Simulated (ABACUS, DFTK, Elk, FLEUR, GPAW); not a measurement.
# Fitting the PBEsol energy curve of Na2S

Symmetry: Fm-3m, No. 225, cubic system. Conventional cell: a = 6.547 Å, b = 6.547 Å, c = 6.547 Å, α = 90.00°, β = 90.00°, γ = 90.00°. Around S (site symmetry m-3m) lie 8 Na at 2.83 Å. Na (site symmetry -43m) is surrounded by 4 S at 2.83 Å.

The cell was scaled at fixed shape and fractions and run with Elk, all-electron APW+lo, large basis; PBEsol, k mesh 7 × 7 × 7 on the cell of 3 atoms, fermi-dirac occupations of 0.05 eV, no spin polarisation, no spin-orbit coupling. Energies are those that the program minimises, any entropy of the smearing included.

| V (Å³/atom) | energy over the lowest row (meV/atom) |
| --- | --- |
| 21.9823 | 3.679 |
| 22.4500 | 0.860 |
| 22.9177 | 0.000 |
| 23.3855 | 0.890 |
| 23.8532 | ? |
| 24.3209 | 7.239 |
| 24.7886 | 12.390 |

Task: Fit the third-order Birch-Murnaghan form, give V0, B0 and B′, and predict the energy left open.

Result: With y = (V0/V)^(2/3), E = E0 + (9 V0 B0/16) [(y - 1)³ B′ + (y - 1)² (6 - 4y)]. Least squares through the rows shown give V0 = 22.9054 Å³/atom, E0 = -0.002 meV, B0 = 29.49 GPa (1 eV/Å³ = 160.218 GPa) and B′ = 4.30, with a largest miss of 0.001 meV. At V = 23.8532 the form with these constants gives 3.358 meV; the run gave 3.359 meV an atom. Other set-ups at this level, from all their volumes (Å³/atom, GPa): ABACUS, PseudoDojo NC SR 0.4.1 PBEsol standard, plane waves: V0 22.925, B0 29.43; DFTK, PseudoDojo SR PBEsol 0.4.1 standard (PBEsol): V0 22.940, B0 29.14; FLEUR, all-electron, FLAPW: V0 22.905, B0 29.46; GPAW, PAW data sets generated for this functional: V0 22.975, B0 29.79.

Wall times with 3 atoms in the input: PBEsol equation of state in GPAW, 3 min on one thread, on AMD EPYC 9R45 (Zen 5) or Arm Neoverse V1. The times give a sense of scale. The hosts were shared with other jobs.
